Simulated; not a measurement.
A plane-wave DFT run (scalar-relativistic PAW potentials unless the input names others): input and command.

```yaml
crystal:
  lattice:
    - [0.0, 2.3828389033, 2.3828389033]
    - [2.3828389033, 0.0, 2.3828389033]
    - [2.3828389033, 2.3828389033, 0.0]
  atoms:
    - { symbol: B, position: [0.0, 0.0, 0.0] }
    - { symbol: As, position: [0.75, 0.75, 0.75] }
basis:
  ecutwfc: 420
kpoints:
  mp_grid: { grid: [10, 10, 10] }
hamiltonian:
  xc: lda
scf:
  occupations: { method: fixed }
  max_iter: 75
output:
  forces: true
  eigenvalues: true
  stress: true
magnetization:
  spin_polarized: "yes please"
```

```bash
dft run input.yaml --threads 1 --pin off --max-ram 3072MiB --backend cpu --events-out ev --progress --plain --runs-dir out
```

Question: What is wrong with this input?

Answer: The program refuses it, because of a value of the wrong type (magnetization.spin_polarized: not typed → "yes please"). Without that key it is accepted.

Abridged log:
```
Error: YAML parse error: error: line 23 column 19: invalid boolean (strict mode expects true/false)
  --> <input>:23:19
   |
21 |   stress: true
22 | magnetization:
23 |   spin_polarized: "yes please"
   |                   ^ invalid boolean (strict mode expects true/false)
```